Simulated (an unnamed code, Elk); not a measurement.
## ZnS: Fourier components of the all-electron density

```
Zn S
1.0
     3.81100    0.00000    0.00000
    -1.90550    3.30042    0.00000
     0.00000    0.00000    6.23400
Zn S
2 2
Cartesian
  0.0000 2.2003 0.0000
  1.9055 1.1001 3.1170
  0.0000 2.2003 2.4001
  1.9055 1.1001 5.5171
```

Atoms are numbered in the order listed.

Conventional cell: a = 3.811 Å, b = 3.811 Å, c = 6.234 Å, α = 90.00°, β = 90.00°, γ = 120.00°. Zn (atom 1) is surrounded by 4 S at 2.31 to 2.40 Å. S (atom 3) has 4 Zn at 2.31 to 2.40 Å as nearest neighbours.

The cell is COD entry 9008878, as deposited and not checked against the literature; nothing was relaxed. It differs from other determinations.

Method: DFT, PBE, all-electron APW+lo, Dirac cores, scalar-relativistic bands in Elk 11.2.3 with local patches.

Settings: a Γ-centred 7×7×4 k mesh, Fermi–Dirac smearing of 0.0136 eV, R·Kmax = 8 on the mean sphere radius, lmax = 10, no spin polarisation; local orbitals for empty d or f shells were added to the species files; the unnamed code's LAPW agrees with Elk's plain run of this crystal within 0.15 eV in the gap (where the two part, Elk's levels and gaps are left out).

|F| is in electrons for the cell listed above (4 atoms), for atoms at rest (no thermal factor, no anomalous dispersion); h k l refer to that cell's reciprocal vectors, one member of each set of equal d and |F|.

```json
{"h k l": "0 0 1", "count": "2", "d (Å)": "6.2340", "sin θ/λ (1/Å)": "0.080", "F modulus (e)": "?"}
{"h k l": "0 1 0", "count": "6", "d (Å)": "3.3004", "sin θ/λ (1/Å)": "0.151", "F modulus (e)": "38.75"}
{"h k l": "0 0 2", "count": "2", "d (Å)": "3.1170", "sin θ/λ (1/Å)": "0.160", "F modulus (e)": "?"}
{"h k l": "0 1 1", "count": "12", "d (Å)": "2.9169", "sin θ/λ (1/Å)": "0.171", "F modulus (e)": "31.23"}
{"h k l": "0 1 -2", "count": "12", "d (Å)": "2.2661", "sin θ/λ (1/Å)": "0.221", "F modulus (e)": "26.89"}
{"h k l": "0 0 3", "count": "2", "d (Å)": "2.0780", "sin θ/λ (1/Å)": "0.241", "F modulus (e)": "0.00"}
{"h k l": "2 -1 0", "count": "6", "d (Å)": "1.9055", "sin θ/λ (1/Å)": "0.262", "F modulus (e)": "63.08"}
{"h k l": "1 -2 -1", "count": "12", "d (Å)": "1.8223", "sin θ/λ (1/Å)": "0.274", "F modulus (e)": "0.00"}
{"h k l": "1 -1 3", "count": "12", "d (Å)": "1.7585", "sin θ/λ (1/Å)": "0.284", "F modulus (e)": "47.43"}
{"h k l": "2 0 0", "count": "6", "d (Å)": "1.6502", "sin θ/λ (1/Å)": "0.303", "F modulus (e)": "29.23"}
{"h k l": "2 -1 -2", "count": "12", "d (Å)": "1.6258", "sin θ/λ (1/Å)": "0.308", "F modulus (e)": "?"}
{"h k l": "0 2 1", "count": "12", "d (Å)": "1.5953", "sin θ/λ (1/Å)": "0.313", "F modulus (e)": "25.59"}
```

(1) Fill in the row 0 0 1.

(2) Fill in the row 0 0 2.

(3) Fill in the row 2 -1 -2.

(4) What is F(000)?

Answers

(1) |F| = 0.00 e.

(2) |F| = 59.78 e.

(3) |F| = 46.26 e.

(4) The number of electrons in the cell, 92.

Wall time with 4 atoms in the input: unnamed code, 73 s on one thread of Intel Xeon Platinum 8488C (Sapphire Rapids). The hosts were shared with other jobs. The unnamed code was a development build.
